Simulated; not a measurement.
Runs of the program on GaP. The structure is hexagonal, space group P6_3mc (No. 186). Conventional cell: a = 3.842 Å, b = 3.842 Å, c = 6.333 Å, α = 90.00°, β = 90.00°, γ = 120.00°. Around Ga (site symmetry 3m) lie 4 P at 2.36 to 2.37 Å. P (site symmetry 3m) is surrounded by 4 Ga at 2.36 to 2.37 Å. Measurements of this composition are mostly on another form, of space group No. 216.

```csv
task,level,potentials or basis,spin,cutoff (eV),points for each segment of the path,gap on the mesh (eV),pressure (GPa),V0 of scaled cells (Å³/atom),B0 (GPa)
equation of state,revPBE+D3(BJ),built-in PAW,off,420,-,-,-,19.91,86
band structure,PBEsol,built-in PAW,"SOC, no magnetisation",420,14,1.25,-0.6,-,-
equation of state,r2SCAN+D4,built-in PAW,off,500,-,-,-,(a),(b)
equation of state,PBEsol,PseudoDojo PBEsol,off,1088,-,-,-,20.11,84
band structure,BPBE,built-in PAW,off,420,14,1.36,2.4,-,-
```

Alike in all rows: cell as given; k mesh 8 × 8 × 4; smearing fermi-dirac 0.05 eV.

Estimate the missing entries.

(a) 20.02; (b) 90.

Caveats: the cell was scaled at fixed shape and fractional positions, which overstates the stiffness of a crystal with free parameters, most of all of layers and chains (some runs); the PAW data sets come from PBE, with cores solved anew for the run's functional, which leaves a small shift of forces and pressure (some runs); the potentials were made for another functional, which shifts forces and pressure (some runs); the PAW data sets were made with another functional, which shifts forces and pressure a little (some runs).

A k mesh can miss the band edges, and rows without SOC leave out spin-orbit coupling on Ga.

Runs at the PBE level aren't shown here.

Wall times with 4 atoms in the input: BPBE band structure, 6 s; revPBE+D3(BJ) equation of state, 9.3 s; PBEsol band structure with spin-orbit coupling, 19 s; r2SCAN+D4 equation of state, 20 s; PBEsol equation of state, 23 s. They ran on 2 threads of AMD EPYC 9R45 (Zen 5). The times give a sense of scale, and aren't a controlled comparison. The hosts were shared, so the times are rough. The program was a development build.
